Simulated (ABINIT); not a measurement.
The system is AlPt.

```xyz
2
Lattice="3.0915 0.0000 0.0000 0.0000 3.0915 0.0000 0.0000 0.0000 3.0915" Properties=species:S:1:pos:R:3 pbc="T T T"
Pt    1.5458    1.5458    1.5458
Al    0.0000    0.0000    0.0000
```

Measurements of this composition are mostly on another form, of space group No. 198.

Base run:

```yaml
Program: ABINIT 10.8.3 (patched build)
Functional: PBEsol
Potentials_or_basis: JTH PAW PBE v2.0
Cutoff: 517 eV
k_mesh: 9 × 9 × 9
Occupations: fermi-dirac, width 0.05 eV
Spin: no spin polarisation
```

Its results: band gap on the k mesh none (metal or under the smearing width); pressure -5.7 GPa.

Problem. After a change of settings the same cell gave: band gap on the k mesh none (metal or under the smearing width); pressure -9.1 GPa. Which change was it?
A. functional from PBEsol to r2SCAN
B. functional from PBEsol to AM05
C. functional from PBEsol to LDA
D. functional from PBEsol to WC

Solution. C.

LDA binds more tightly than PBEsol, so the same cell stands under less pressure.

Caveats: the PAW data sets were made with another functional, which shifts forces and pressure a little.

Runs at the PBE level aren't shown here.

Cost: 10 timed runs behind this (inputs of 2 atoms) took 7.7 to 27 s of wall time each (median 12 s), on one thread of Intel Xeon 6975P-C (Granite Rapids). Among them: LDA single point, 7.7 s; AM05 single point, 13 s; PBEsol single point, 13 s; r2SCAN single point, 27 s. This isn't a like-for-like benchmark. The hosts were shared with other jobs, which can slow a run.
